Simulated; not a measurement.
Epitaxial strain in In$_{2}$Au: moduli and critical thickness

Level of theory: DFT r2SCAN, scalar-relativistic, plane waves, PAW. Run with 500 eV cutoff, 8×8×6 k-mesh, Gaussian smearing of 0.10 eV, no spin polarisation.

Starting point, cell and atoms relaxed:

```yaml
crystal:
  lattice:
    - [3.28476, 3.28476, 0.00000]
    - [-3.28476, 3.28476, 0.00000]
    - [0.00000, 0.00000, 6.56952]
  atoms:
    - { symbol: In, position: [0.00000, 0.50000, 0.75000] }
    - { symbol: In, position: [0.50000, 0.00000, 0.75000] }
    - { symbol: In, position: [0.50000, 0.00000, 0.25000] }
    - { symbol: In, position: [0.00000, 0.50000, 0.25000] }
    - { symbol: Au, position: [0.00000, 0.00000, 0.00000] }
    - { symbol: Au, position: [0.50000, 0.50000, 0.50000] }
```

The a-b plane is strained alike in both directions, as on a substrate, while c and the atoms relax within the symmetry that the strain leaves. Stress is positive in compression; energies are free energies at the smearing used, per atom. In a metal the modulus and the response of c depend on the k mesh and the smearing, and in simple metals such as Al they can be off by tens of per cent.

Spin–orbit coupling is left out, which can shift energies with elements as heavy as these.

| strain (%) | c (Å) | σ in plane (GPa) | ΔE (meV/atom) |
| --- | --- | --- | --- |
| -6.0 | 7.1396 | 5.22 | 57.55 |
| -4.0 | 6.8766 | 4.36 | 28.10 |
| -2.0 | 6.6905 | 2.39 | 7.39 |
| +0.0 | 6.5695 | 0.06 | 0.00 |
| +2.0 | 6.4438 | -2.00 | 5.79 |
| +4.0 | 6.3088 | -3.24 | 21.55 |

Q: Get the biaxial modulus twice, from the stresses and from the energies of the innermost pair.

A: From stress: M = −Δσ/Δε = (2.39 − (-2.00)) / 0.040 = 110 GPa. Two in-plane directions each store σε/2, so the energy density is Mε²: M = (mean ΔE)/(V ε²) = 6.59 meV / (23.628 Å³ × 0.020²) × 0.16022 GPa Å³/meV = 112 GPa. The two agree.

Q: How well does Mε², with M from the stresses, predict the outermost points?

A: 58.3 meV predicted against 57.6 computed at -6.0 %; 25.9 meV predicted against 21.5 computed at +4.0 %. The departures hold terms beyond second order and the noise of the energies.

Q: How does c respond, and up to what thickness can a film with 1 % or 2 % misfit stay coherent on a thick substrate?

A: c answers with ε_c = −0.94 ε. In an isotropic solid that ratio is 2ν/(1 − ν), so ν = r/(2 + r) = 0.32. A film of thickness h stores Mε²h per area, 11.0 mJ/m² per nm at 1 %. The Matthews–Blakeslee balance for pure edge misfit dislocations, h = b/(8πf(1 + ν)) × (ln(h/b) + 1), with b taken as the in-plane vector a = 4.65 Å, solved by iteration, gives 4.6 nm at f = 1 % and 1.5 nm at 2 %. This is an isotropic estimate in which the moduli cancel; the real Burgers vector, glide system, anisotropy and slow kinetics can shift it by a factor of a few, mostly upward.

Wall time of the runs with 6 atoms in the input, where recorded: r2SCAN single point, 58 s on one thread of Arm Neoverse V1; r2SCAN cell relaxation (5 runs), 3.6 to 5.6 min each on one thread of Arm Neoverse V2. Launch command: `dft run input.yaml --threads 1 --pin off --max-ram 2560MiB --backend cpu --events-out ev --progress --plain --runs-dir out`. The times give a sense of scale, and aren't a controlled comparison. The hosts were shared, and the program was a development build.
